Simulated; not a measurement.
Replacing I by Cd in CsSnI3

```yaml
crystal:
  lattice:
    - [6.18597, 0.00000, 0.00000]
    - [0.00000, 6.18597, 0.00000]
    - [0.00000, 0.00000, 6.18597]
  atoms:
    - { symbol: Cs, position: [0.00000, 0.00000, 0.00000] }
    - { symbol: I, position: [0.00000, 0.50000, 0.50000] }
    - { symbol: I, position: [0.50000, 0.00000, 0.50000] }
    - { symbol: I, position: [0.50000, 0.50000, 0.00000] }
    - { symbol: Sn, position: [0.50000, 0.50000, 0.50000] }
```

Method: PBE, PAW datasets, plane waves to 420 eV, 4×4×4 Γ-centred mesh, gaussian occupations of width 0.014 eV. Spin: none. Single points at fixed atoms.

Now every I is replaced by Cd on the same fractional sites, and the cell goes from 47.34 to 35.02 Å³ an atom (a = 5.594 Å, b = 5.594 Å, c = 5.594 Å, α = 90.00°, β = 90.00°, γ = 90.00°; 6×6×6 Γ-centred mesh, fermi-dirac occupations of width 0.100 eV).

Question: What changes?

Answer: The runs give:

```tsv
quantity	CsSnI3	CsCd$_{3}$Sn
gap on the mesh (eV)	0.26	–
pressure (GPa)	1.0	3.4
formation energy (eV/atom)	-0.937	0.167
```

Mean Bader charges in e: I -0.60 becomes Cd -0.18; Cs +0.86 → +0.61, Sn +0.93 → -0.06. Cd is less electronegative than I (Pauling 1.69 against 2.66); its site ends 0.42 e more positive, though valence and size count here beside electronegativity, and the Sn atoms together take up most of the change. CsSnI3 is gapped on its mesh (0.26 eV), while CsCd$_{3}$Sn shows no clear gap. At these unrelaxed cells the formation energy of CsSnI3 is the lower, by 1.10 eV an atom.

Origins: CsSnI3, a database entry at a slightly scaled volume; CsCd3Sn, a known structure type with other elements put in, at an estimated volume. An invented cell need not be a known compound.

Caveats: atoms and cells are not relaxed; no spin-orbit coupling, which can shift gaps by tenths of an eV; pressure is positive in compression; a dash marks a value that doesn't apply or isn't given.

Time and hardware: of two timed runs behind this (inputs of 5 atoms), the shorter took 40 s of wall time and the longer 53 s, on one thread (processor not recorded). The program was a development build.
